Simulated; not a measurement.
# CuCl: response to strain

Aim: deform CuCl (zz strain of -3 %) and compute stress, forces and field gradients with LAPW, PAW and all-electron datasets made for the crystal.

Program: an electronic-structure code. Level of theory: DFT PBE, scalar-relativistic. These are calculated values, not measurements.

### Step 1. The structure to begin with

It takes space group P6_3mc (No. 186, hexagonal). The conventional cell has a = 3.910 Å, b = 3.910 Å, c = 6.420 Å, α = 90.00°, β = 90.00°, γ = 120.00°. Around Cu (site symmetry 3m) lie 4 Cl at 2.38 to 2.47 Å. Cl (site symmetry 3m) has 4 Cu at 2.38 to 2.47 Å as nearest neighbours.

Structure file:

```cif
data_structure
_symmetry_space_group_name_H-M 'P 1'
_symmetry_Int_Tables_number 1
_cell_length_a 3.9100
_cell_length_b 3.9100
_cell_length_c 6.4200
_cell_angle_alpha 90.000
_cell_angle_beta 90.000
_cell_angle_gamma 120.000
_cell_volume 85.00
loop_
_atom_site_label
_atom_site_type_symbol
_atom_site_fract_x
_atom_site_fract_y
_atom_site_fract_z
_atom_site_occupancy
Cu1 Cu 0.33333 0.66667 0.00000 1
Cu2 Cu 0.66667 0.33333 0.50000 1
Cl1 Cl 0.33333 0.66667 0.38500 1
Cl2 Cl 0.66667 0.33333 0.88500 1
```

Atoms are numbered in the order of the input: Cu1, Cu2, Cl3, Cl4.

### Step 2. The deformed structure

Space group P6_3mc before, P6_3mc after.

### Step 3. LAPW, all electrons

The input, input.yaml:

```yaml
crystal:
  lattice:
    - [3.9100002906, 0.0, 0.0]
    - [-1.9550001453, 3.3861595805, 0.0]
    - [0.0, 0.0, 6.2274]
  atoms:
    - { symbol: Cu, position: [0.3333333333, 0.6666666667, 0.0] }
    - { symbol: Cu, position: [0.6666666667, 0.3333333333, 0.5] }
    - { symbol: Cl, position: [0.3333333333, 0.6666666667, 0.385] }
    - { symbol: Cl, position: [0.6666666667, 0.3333333333, 0.885] }
kpoints:
  mp_grid: { grid: [12, 12, 7] }
  band_path:
    path:
      - [0.0, 0.0, 0.0]
      - [0.5, 0.0, 0.0]
      - [0.3333333333, 0.3333333333, 0.0]
      - [0.0, 0.0, 0.0]
      - [0.0, 0.0, 0.5]
      - [0.5, 0.0, 0.5]
      - [0.3333333333, 0.3333333333, 0.5]
      - [0.0, 0.0, 0.5]
      - [0.5, 0.0, 0.5]
    npoints: 5
scf:
  occupations: { method: fermi_dirac, width: 0.03 }
hamiltonian:
  xc: pbe
  pseudopotentials: { kind: all_electron, lapw: { basis_error: 0.001 } }
output:
  forces: true
  stress: true
  eigenvalues: true
```

The run is started by

```console
dft run input.yaml --threads 1 --pin off --max-ram 6144MiB --backend cpu --events-out ev --progress --plain --runs-dir out
```

Log:

```text
LAPW: plane waves up to 8.559 Å⁻¹, error target 1.0e-3 eV per atom; small_component_spin mean_spin; Cl in spheres of 1.061 Å, 15 of its electrons in bands, Dirac shells []; Cu in spheres of 1.308 Å, 19 of its electrons in bands, Dirac shells []
Engine: dft
Pseudopotentials: kind: all_electron
Pseudopotential: Cu, LAPW, valence charge 19, Koelling and Harmon's equation, gaussian nucleus
Pseudopotential: Cl, LAPW, valence charge 15, Koelling and Harmon's equation, gaussian nucleus
Functional definition: PBE
  parameter kappa = 0.804
  parameter beta = 0.06672455060314922
  exchange = pbe_x(kappa = kappa, mu = beta*pi^2/3)
  correlation = pbe_c(beta = beta)
Crystal: 4 atoms, lattice volume = 82.450 Å³
Basis set: ecut = 279.0883610597729 eV, 857 PW (Γ), exchange–correlation at level 2
Bands: 41, of which v1, the nominal top of the filled ones, is band 34 counted from 1 (33 counted from 0)
Symmetry: 12 space group operations
Space group: P63mc (ITA 186), of the structure as read, at distance tolerance 4.4e-5 Å
k-points: 76 of 1008 (time reversal used)
Non-local potential: Cu, projectors of the file, none
Non-local potential: Cl, projectors of the file, none
Initial density: superposition of atomic densities (chi_scale 0.1, normalization cell, long waves kept (reshape's long-wave potential 0.00 eV rms))
Initial wavefunctions: plane waves of lowest kinetic energy (no species holds an atomic orbital)
Functional: x = pbe(κ = 0.804, μ = 0.2195149727645171), c = pbe(β = 0.06672455060314922)
iter 1 solved again at ethr=9.82e-4 eV; its pass at ethr=1.00e-1 eV (dr2=6.68e-1 eV) is discarded
SCF iter   1: F=—  HF=-115186.543809 eV  |F-HF|=—  |Δ(HF+E_count)|=         —  Δρ=2.31e-2  dr2=6.70e-1  ethr=9.82e-4  ⟨swp⟩=2.0  Hψ=21159  notcnv=0
preconditioner: auto → Resta (q_TF=auto, 2.642 Å⁻¹)  ε∞=7.7  [insulator: Δε(μ)=0.074 eV  Ē_g=9.485 eV  σ=0.030 eV  W_gap=0.53  n_scr=22 (ndim 8)  ℏωp=24.5 eV  f_vac=0.188  D(μ)=0.14/eV (n_scr^D=0)  ε∞_Penn≈7.7]
SCF iter   2: F=—  HF=-115186.630771 eV  |F-HF|=—  |Δ(HF+E_count)|=   8.70e-2  Δρ=1.02e-2  dr2=1.22e-1  ethr=9.82e-4  ⟨swp⟩=3.0  Hψ=10610  notcnv=0
SCF iter   3: F=—  HF=-115186.154511 eV  |F-HF|=—  |Δ(HF+E_count)|=   4.76e-1  Δρ=9.62e-3  dr2=1.16e-1  ethr=1.80e-4  ⟨swp⟩=3.0  Hψ=10278  notcnv=0
SCF iter   4: F=—  HF=-115186.134482 eV  |F-HF|=—  |Δ(HF+E_count)|=         —  Δρ=3.92e-3  dr2=2.04e-2  ethr=1.70e-4  ⟨swp⟩=2.0  Hψ=9500  notcnv=0
the basis was enlarged: its passes take 423.0 KiB over the memory plan, 1 of 1 planned eigensolver slots
iter 5 solved again at ethr=2.20e-6 eV; its pass at ethr=3.00e-5 eV (dr2=1.50e-3 eV) is discarded
SCF iter   5: F=—  HF=-115186.138910 eV  |F-HF|=—  |Δ(HF+E_count)|=   4.43e-3  Δρ=1.15e-3  dr2=1.50e-3  ethr=2.20e-6  ⟨swp⟩=2.0  Hψ=15885  notcnv=0
SCF iter   6: F=—  HF=-115186.138625 eV  |F-HF|=—  |Δ(HF+E_count)|=   2.85e-4  Δρ=3.60e-4  dr2=1.94e-4  ethr=2.20e-6  ⟨swp⟩=3.0  Hψ=9412  notcnv=0
SCF iter   7: F=—  HF=-115186.139009 eV  |F-HF|=—  |Δ(HF+E_count)|=   3.84e-4  Δρ=9.59e-5  dr2=9.98e-6  ethr=2.86e-7  ⟨swp⟩=3.0  Hψ=10245  notcnv=0
SCF iter   8: F=—  HF=-115186.139034 eV  |F-HF|=—  |Δ(HF+E_count)|=   2.52e-5  Δρ=3.14e-5  dr2=1.26e-6  ethr=1.47e-8  ⟨swp⟩=3.0  Hψ=10255  notcnv=0
SCF iter   9: F=—  HF=-115186.139035 eV  |F-HF|=—  |Δ(HF+E_count)|=   7.69e-7  Δρ=1.11e-5  dr2=1.77e-7  ethr=1.86e-9  ⟨swp⟩=3.0  Hψ=9511  notcnv=0
SCF iter  10: F=-115186.139035 eV  HF=-115186.139035 eV  |F-HF|=2.91e-10  |Δ(HF+E_count)|=   2.13e-8  Δρ=3.27e-6  dr2=1.42e-8  ethr=2.60e-10  ⟨swp⟩=3.0  Hψ=10010  notcnv=0
SCF 1 converged in 10 iterations: F = -115186.139035 eV  dr2 = 1.42e-8
NSCF: frozen V_eff on 41 k-points
SCF converged after 10 iterations
Free energy (F): -115186.139035 eV
Harris-Foulkes:  -115186.139035 eV  (|F-HF|=2.91e-10)
Internal energy: -115186.139034 eV  (E = F + TS)
E sigma→0 (E₀):  -115186.139034 eV
Entropy (-TS):   -0.000001 eV (-0.000 meV/atom)
Fermi energy:    7.483174 eV
--- Per-component energies (eV) ---
  E_band       = -4154.196499
  E_kinetic    = 116860.708041
  E_xc         = -5217.658510
  E_electrostatic = -226829.188565  (all electrons and nuclei)
  E_smearing   = -0.000001  (= −TS)
  E_closure    = 0.000000  (closes the sum)
  E_atoms      = -115173.518009  (free atoms, spherical and without spin; not in F)
  Σ components = -115186.139035   (vs F -115186.139035, Δ=0.00e0)
  Basis errors (estimates in eV, not in F): energy 4.4e-4 per atom: plane waves 4.0e-4 (2.4e-4 summed), levels above the bands 3.2e-98, relativity 1.1e-7, radial functions 4.2e-5, core shells 2.8e-11; eigenvalues (radial functions only) 1.1e-6; not estimated: angular momenta, meshes, grids; target (lapw.basis_error) 1.0e-3; muffin-tin radii Cl 1.061 Å, Cu 1.308 Å
--- Forces (eV/Å), atoms counted from 1 ---
  atom   1  Cu     0.00000000     0.00000000     0.02826343
  atom   2  Cu     0.00000000    -0.00000000     0.02826343
  atom   3  Cl     0.00000000     0.00000000    -0.02826180
  atom   4  Cl     0.00000000    -0.00000000    -0.02826180
  max |Σ_I F_I| component: 3.26e-6 eV/Å
--- Stress (GPa, compression-positive) ---
       -1.684043       0.000000       0.000000
        0.000000      -1.684043       0.000000
        0.000000       0.000000      -0.670219
  P = ⅓ Tr σ = -1.3461 GPa (-13.461 kbar)
--- Band table (eV; the first three rows and the last of 76) ---
  k-point 0: bands = ["-240.3816", "-240.3816", "-179.3054", "-179.3054", "-179.3054", "-179.3054", "-179.2977", "-179.2977", "-103.7687", "-103.7687", "-61.2006", "-61.2006", "-61.2006", "-61.2006", "-61.1965", "-61.1961", "-9.6677", "-9.2375", "0.8391", "2.3018", "2.3018", "2.3749", "2.3749", "2.5613", "5.7249", "5.7249", "5.9283", "5.9283", "5.9863", "6.7300", "6.7300", "7.0219", "7.2044", "7.2044", "7.6988", "9.6794", "13.6859", "13.6859", "14.0714", "14.3112", "14.7039"]
  k-point 1: bands = ["-240.3816", "-240.3816", "-179.3054", "-179.3054", "-179.3054", "-179.3054", "-179.2977", "-179.2977", "-103.7687", "-103.7687", "-61.2006", "-61.2006", "-61.2006", "-61.2006", "-61.1965", "-61.1961", "-9.6477", "-9.2602", "0.9048", "2.3046", "2.3046", "2.3704", "2.3704", "2.4423", "5.7381", "5.7381", "5.9226", "5.9226", "6.0364", "6.7492", "6.7492", "6.9074", "7.1779", "7.1779", "7.9638", "9.6802", "13.6941", "13.6941", "13.8740", "14.0574", "14.5944"]
  k-point 2: bands = ["-240.3816", "-240.3816", "-179.3054", "-179.3054", "-179.3054", "-179.3054", "-179.2977", "-179.2977", "-103.7687", "-103.7687", "-61.2006", "-61.2006", "-61.2006", "-61.2006", "-61.1964", "-61.1961", "-9.5910", "-9.3230", "1.0956", "2.1394", "2.3129", "2.3129", "2.3584", "2.3584", "5.7738", "5.7738", "5.9034", "5.9034", "6.1716", "6.7289", "6.8061", "6.8061", "7.1048", "7.1048", "8.5115", "9.6514", "13.4382", "13.5335", "13.7398", "13.7398", "14.3407"]
  k-point 75: bands = ["-240.3816", "-240.3816", "-179.3054", "-179.3054", "-179.3054", "-179.3054", "-179.2977", "-179.2977", "-103.7687", "-103.7687", "-61.2008", "-61.2008", "-61.2008", "-61.2007", "-61.1962", "-61.1962", "-9.1663", "-9.1663", "1.0276", "1.0276", "1.6531", "1.7607", "2.5089", "2.5089", "5.6453", "5.6828", "5.9055", "5.9055", "6.0937", "6.1262", "6.1268", "6.1268", "6.4610", "6.4610", "11.5762", "11.5762", "12.7411", "13.0675", "13.0675", "13.1452", "16.3790"]
```

It took 62 s on 1 thread of Intel Xeon 6975P-C (Granite Rapids), shared host; peak memory 0.65 GiB.

This run gives: pressure -1.35 GPa; gap 0.49 eV, direct at Γ; largest force 0.028 eV/Å.

### Step 4. PAW on the default files

The input, input.yaml:

```yaml
crystal:
  lattice:
    - [3.9100002906, 0.0, 0.0]
    - [-1.9550001453, 3.3861595805, 0.0]
    - [0.0, 0.0, 6.2274]
  atoms:
    - { symbol: Cu, position: [0.3333333333, 0.6666666667, 0.0] }
    - { symbol: Cu, position: [0.6666666667, 0.3333333333, 0.5] }
    - { symbol: Cl, position: [0.3333333333, 0.6666666667, 0.385] }
    - { symbol: Cl, position: [0.6666666667, 0.3333333333, 0.885] }
kpoints:
  mp_grid: { grid: [12, 12, 7] }
scf:
  occupations: { method: fermi_dirac, width: 0.03 }
hamiltonian:
  xc: pbe
  pseudopotentials: { kind: paw }
output:
  forces: true
  stress: true
  eigenvalues: true
  efg: { contact_densities: true }
  write_density: true
  write_potential: true
  elf: true
  volumetric_format: npy
```

The run is started by

```console
dft run input.yaml --threads 1 --pin off --max-ram 6144MiB --backend cpu --events-out ev --progress --plain --runs-dir out
```

Log:

```text
Engine: dft
Pseudopotentials: kind: paw
Pseudopotential: Cu, paw, valence charge 19, recommended cutoff 420 eV (normal)
Pseudopotential: Cl, paw, valence charge 7, recommended cutoff 420 eV (normal)
Functional definition: PBE
  parameter kappa = 0.804
  parameter beta = 0.06672455060314922
  exchange = pbe_x(kappa = kappa, mu = beta*pi^2/3)
  correlation = pbe_c(beta = beta)
Crystal: 4 atoms, lattice volume = 82.450 Å³
Basis set: ecut = 420 eV, 1641 PW (Γ), exchange–correlation on 54×54×90 points (8 copies of the dense FFT grid, shifted against one another)
Bands: 32, of which v1, the nominal top of the filled ones, is band 26 counted from 1 (25 counted from 0)
Symmetry: 12 space group operations
Space group: P63mc (ITA 186), of the structure as read, at distance tolerance 4.4e-5 Å
k-points: 76 of 1008 (time reversal used)
Non-local potential: Cu, projectors of the file, l = 0: 3, l = 1: 2, l = 2: 3, l = 3: 1
Non-local potential: Cl, projectors of the file, l = 0: 2, l = 1: 2, l = 2: 2
PAW form: soft (Blöchl's): semilocal exchange-correlation on the pseudo side does not see the compensation charge
PAW one-centre angular grid: Cu, 590 points (default); XC on 64 Gauss nodes
PAW one-centre angular grid: Cl, 110 points (default); XC on 64 Gauss nodes
Initial density: superposition of atomic densities (neutral atoms: chi_scale 0, normalization atom), corrected by the library's trained network
Initial wavefunctions: pseudopotential atomic-orbital guess
Functional: x = pbe(κ = 0.804, μ = 0.2195149727645171), c = pbe(β = 0.06672455060314922)
SCF iter   1: F=—  HF=-15410.835430 eV  |F-HF|=—  |Δ(HF+E_count)|=         —  Δρ=1.19e-3  dr2=7.16e-4  ethr=1.77e-3  ⟨swp⟩=6.6  Hψ=10599  notcnv=0  defer=5
preconditioner: auto → Resta (q_TF=auto, 2.527 Å⁻¹)  ε∞=7.7  [insulator: Δε(μ)=0.504 eV  Ē_g=9.454 eV  σ=0.030 eV  W_gap=1.00  n_scr=22 (ndim 8)  ℏωp=24.5 eV  f_vac=0.152  D(μ)=0.00/eV (n_scr^D=0)  ε∞_Penn≈7.7]
SCF iter   2: F=—  HF=-15410.835782 eV  |F-HF|=—  |Δ(HF+E_count)|=   3.52e-4  Δρ=8.05e-4  dr2=3.08e-4  ethr=1.38e-6  ⟨swp⟩=2.6  Hψ=5325  notcnv=0  defer=19
SCF iter   3: F=—  HF=-15410.835690 eV  |F-HF|=—  |Δ(HF+E_count)|=   9.16e-5  Δρ=3.35e-4  dr2=8.53e-5  ethr=5.91e-7  ⟨swp⟩=3.0  Hψ=4262  notcnv=0  defer=19
SCF iter   4: F=—  HF=-15410.835720 eV  |F-HF|=—  |Δ(HF+E_count)|=   2.97e-5  Δρ=1.02e-4  dr2=1.26e-5  ethr=1.64e-7  ⟨swp⟩=2.2  Hψ=3319  notcnv=0  defer=19
SCF iter   5: F=—  HF=-15410.835725 eV  |F-HF|=—  |Δ(HF+E_count)|=   5.27e-6  Δρ=4.46e-5  dr2=2.59e-6  ethr=2.43e-8  ⟨swp⟩=2.1  Hψ=3392  notcnv=0  defer=19
SCF iter   6: F=—  HF=-15410.835727 eV  |F-HF|=—  |Δ(HF+E_count)|=   2.15e-6  Δρ=1.28e-5  dr2=1.59e-7  ethr=4.98e-9  ⟨swp⟩=2.0  Hψ=3477  notcnv=0  defer=19
SCF iter   7: F=-15410.835728 eV  HF=-15410.835728 eV  |F-HF|=1.36e-8  |Δ(HF+E_count)|=   2.01e-7  Δρ=4.44e-6  dr2=1.73e-8  ethr=1.92e-10  ⟨swp⟩=11.3  Hψ=17280  notcnv=0
SCF 1 converged in 7 iterations: F = -15410.835728 eV  dr2 = 1.73e-8
SCF converged after 7 iterations
Free energy (F): -15410.835728 eV
Harris-Foulkes:  -15410.835728 eV  (|F-HF|=1.36e-8)
Internal energy: -15410.835727 eV  (E = F + TS)
E sigma→0 (E₀):  -15410.835727 eV
Entropy (-TS):   -0.000001 eV (-0.000 meV/atom)
Fermi energy:    7.169230 eV
--- Per-component energies (eV) ---
  E_band       = -1057.350817
  E_kinetic    = 922.819218
  E_local      = -11879.242544  (includes V_loc(G=0)·N_el)
  E_nonlocal   = 875.048660
  E_hartree    = 5224.952937
  E_xc         = -387.034085
  E_vxc        = -466.785631  (∫ρ·V_xc dr)
  E_paw        = -4677.734503  (= ΣΔE_a)
  E_vpaw       = -959.084148  (= ΣTr[D̂ρ^β])
  E_aug_tail   = 0.000741  (compensation charges beyond the density's cutoff)
  E_ewald      = -5489.646150
  E_smearing   = -0.000001  (= −TS)
  E_closure    = -0.000000  (closes the sum)
  Σ components = -15410.835728   (vs F -15410.835728, Δ=0.00e0)
--- Forces (eV/Å), atoms counted from 1 ---
  atom   1  Cu     0.00000000     0.00000000     0.02821779
  atom   2  Cu    -0.00000000    -0.00000000     0.02821779
  atom   3  Cl     0.00000000    -0.00000000    -0.02818655
  atom   4  Cl     0.00000000     0.00000000    -0.02818655
  max |Σ_I F_I| component: 6.25e-5 eV/Å
--- Stress (GPa, compression-positive) ---
       -1.718493       0.000000       0.000000
        0.000000      -1.718493       0.000000
        0.000000       0.000000      -0.697244
  P = ⅓ Tr σ = -1.3781 GPa (-13.781 kbar)
--- PAW observables at the nuclei: V_zz in 10²¹ V/m², potentials from the cell's mean, atoms counted from 1 ---
  atom   1  Cu V_zz =    +0.316939   η = 0.0000   by run symmetry: allowed
            electrostatic potential = -3753.813966 V   contact ρ = 147534.268376 e/Å³
  atom   2  Cu V_zz =    +0.316939   η = 0.0000   by run symmetry: allowed
            electrostatic potential = -3753.813966 V   contact ρ = 147534.268376 e/Å³
  atom   3  Cl V_zz =    -1.098010   η = 0.0000   by run symmetry: allowed
            electrostatic potential = -1774.114983 V   contact ρ = 24094.855407 e/Å³
  atom   4  Cl V_zz =    -1.098010   η = 0.0000   by run symmetry: allowed
            electrostatic potential = -1774.114983 V   contact ρ = 24094.855407 e/Å³
--- Band table (eV; the first three rows and the last of 76) ---
  k-point 0: bands = ["-104.0819", "-104.0818", "-61.5137", "-61.5137", "-61.5137", "-61.5137", "-61.5090", "-61.5086", "-9.9823", "-9.5512", "0.5249", "1.9884", "1.9884", "2.0621", "2.0621", "2.2485", "5.4104", "5.4104", "5.6138", "5.6138", "5.6718", "6.4157", "6.4157", "6.7083", "6.8906", "6.8906", "7.3847", "9.3651", "13.3694", "13.3694", "13.7572", "13.9946"]
  k-point 1: bands = ["-104.0818", "-104.0818", "-61.5137", "-61.5137", "-61.5137", "-61.5137", "-61.5089", "-61.5086", "-9.9623", "-9.5739", "0.5907", "1.9913", "1.9913", "2.0576", "2.0576", "2.1295", "5.4236", "5.4236", "5.6081", "5.6081", "5.7218", "6.4349", "6.4349", "6.5936", "6.8640", "6.8640", "7.6499", "9.3659", "13.3777", "13.3777", "13.5598", "13.7412"]
  k-point 2: bands = ["-104.0818", "-104.0818", "-61.5137", "-61.5137", "-61.5137", "-61.5137", "-61.5089", "-61.5086", "-9.9054", "-9.6369", "0.7817", "1.8264", "1.9997", "1.9997", "2.0455", "2.0455", "5.4593", "5.4593", "5.5889", "5.5889", "5.8571", "6.4148", "6.4919", "6.4919", "6.7909", "6.7909", "8.1976", "9.3370", "13.1240", "13.2179", "13.4238", "13.4238"]
  k-point 75: bands = ["-104.0817", "-104.0817", "-61.5139", "-61.5139", "-61.5139", "-61.5138", "-61.5087", "-61.5087", "-9.4799", "-9.4799", "0.7138", "0.7138", "1.3390", "1.4468", "2.1954", "2.1954", "5.3304", "5.3679", "5.5910", "5.5910", "5.7793", "5.8118", "5.8120", "5.8120", "6.1467", "6.1467", "11.2615", "11.2615", "12.4281", "12.7530", "12.7530", "12.8322"]
```

It took 10 s on 1 thread of Intel Xeon 6975P-C (Granite Rapids), shared host; peak memory 0.51 GiB.

Read from it: pressure -1.38 GPa; gap on the k mesh 0.49 eV; largest force 0.028 eV/Å; Vzz Cu1 0.32 (η = 0.00), Cl3 -1.10 (η = 0.00) (10²¹ V/m²).

Density in a lattice plane of the grid's cell (edges 3.91 and 6.23 Å, at 0.333 of the third edge), which holds Cu and Cl.

Ten even steps from '0' (0.02 e/Å³) to '9' (57.41 e/Å³):
```
0000000000000000
0000000000000000
0000000000000000
0000000000000000
0000000000000000
0000000000000000
0000000000000000
0000000000000000
0000000001342000
0000000002894100
0000000001342000
0000000000000000
0000000000000000
0000000000000000
0000000000000000
0000000000000000
0000000000000000
0000000000000000
0000000000000000
0000000000000000
```
Columns run along the first of these edges and rows up along the second, over one cell in 16 and 20 even steps from the bottom left corner. Atoms in the plane (fractional): Cu at (0.67, 0.50), Cl at (0.67, 0.89).

ELF in the same plane.

Ten even steps from '0' (0.02) to '9' (0.89):
```
2111125899878996
3111126997436997
4100136998657997
3100025899999987
2000013689999874
0000001234444321
0000000111111110
0000001112222111
1122111123664211
1344321125997311
2566531123664211
3677652112222111
4677653111111112
3566542111111111
2334321000000001
0111100000000000
0000000000000000
0111100123444310
1111111367888742
1111113699999974
```
Columns run along the first of these edges and rows up along the second, over one cell in 16 and 20 even steps from the bottom left corner. Atoms in the plane (fractional): Cu at (0.67, 0.50), Cl at (0.67, 0.89).

Both are smooth fields of the valence electrons: close to the nuclei they are not physical.

Maxima of ELF outside the ion cores: 0.88 in the shell around Cl, 0.7 Å from Cl.

[end of part 1 of 2]
